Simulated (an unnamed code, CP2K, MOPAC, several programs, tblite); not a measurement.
Energy against volume for KAlMo2O8 (P-3m1) from a database of computed structures, at fixed shape and fractional coordinates, computed by several methods (PBE and r2SCAN, where shown, with plane waves in the unnamed code); the cell shown is that of r2SCAN. With free coordinates or axes held, a curve is too stiff, and on another method's shape its minimum isn't the method's own volume. It is trigonal, P-3m1 (No. 164); a = 5.554 Å, c = 7.018 Å in the conventional setting, 15.62 Å³ an atom. Around K lie 12 O at 2.83–3.21 Å; around Al lie 6 O at 1.89 Å; around Mo lie 4 O at 1.72–1.78 Å; around O lie 1 Mo at 1.78 Å and 1 Al at 1.89 Å and 1 K at 2.83 Å; around O lie 1 Mo at 1.72 Å and 3 K at 3.21 Å. The values are computed, spin-unpolarised, and not measurements. Energies count from each curve's lowest point; fits are third-order Birch-Murnaghan.

```cif
data_structure
_symmetry_space_group_name_H-M 'P 1'
_symmetry_Int_Tables_number 1
_cell_length_a 5.5542
_cell_length_b 5.5542
_cell_length_c 7.0180
_cell_angle_alpha 90.000
_cell_angle_beta 90.000
_cell_angle_gamma 120.000
_cell_volume 187.49
loop_
_atom_site_label
_atom_site_type_symbol
_atom_site_fract_x
_atom_site_fract_y
_atom_site_fract_z
_atom_site_occupancy
K1 K 0.00000 0.00000 0.50000 1
Al1 Al 0.00000 0.00000 0.00000 1
Mo1 Mo 0.66667 0.33333 0.23837 1
Mo2 Mo 0.33333 0.66667 0.76163 1
O1 O 0.15795 0.84205 0.84088 1
O2 O 0.15795 0.31591 0.84088 1
O3 O 0.68409 0.84205 0.84088 1
O4 O 0.84205 0.68409 0.15912 1
O5 O 0.66667 0.33333 0.48376 1
O6 O 0.33333 0.66667 0.51624 1
O7 O 0.31591 0.15795 0.15912 1
O8 O 0.84205 0.15795 0.15912 1
```

Q: PBE/DZVP (CP2K), on the shape of the cell shown, gives
```csv
V (Å³/atom),E (meV/atom)
13.749,195.35
14.687,60.46
15.624,1.97
16.562,0.00
17.499,39.29
```
What equilibrium volume and bulk modulus follow?

A: V₀ = 16.12 Å³ an atom and B₀ = 139 GPa.

GFN2-xTB (tblite), on the shape of the cell shown, as a cluster of 96 atoms at the zone centre:
```csv
V (Å³/atom),E (meV/atom)
13.749,21.74
14.687,0.00
15.624,14.60
16.562,55.12
17.499,114.22
```
V₀ = 14.73 Å³ an atom and B₀ = 95 GPa.

PM7 (MOPAC), on the shape of the cell shown, as a cluster of 96 atoms at the zone centre:

| V (Å³/atom) | E (meV/atom) |
| --- | --- |
| 13.749 | 649.27 |
| 14.687 | 316.01 |
| 15.624 | 116.38 |
| 16.562 | 18.45 |
| 17.499 | 0.00 |

V₀ = 17.28 Å³ an atom and B₀ = 204 GPa. The lowest point lies at an end of the range, so the fit is barely bracketed.

light PBE (260 eV and a coarse mesh), on the shape of the cell shown:
```tsv
V (Å³/atom)	E (meV/atom)
14.374	124.96
14.999	42.09
15.624	14.12
16.249	0.00
16.874	18.12
17.499	58.09
```
The points scatter about the fit by more than 0.3 meV an atom, since at so low a cutoff the number of plane waves jumps with the volume, so no fit is quoted.

PBE, on the shape of its own relaxed cell:
```tsv
V (Å³/atom)	E (meV/atom)
15.699	27.80
16.200	6.57
16.701	0.00
17.202	6.05
17.703	22.88
```
V₀ = 16.70 Å³ an atom and B₀ = 134 GPa.

Wall-clock times, where recorded: PBE single point in the unnamed code (11 runs, 12 atoms), 1.4 to 8.8 s each on 2 threads. They ran on Intel Xeon Platinum 8375C (Ice Lake). Each time covers all that its run computed. The hosts were shared, and the unnamed code was a development build.
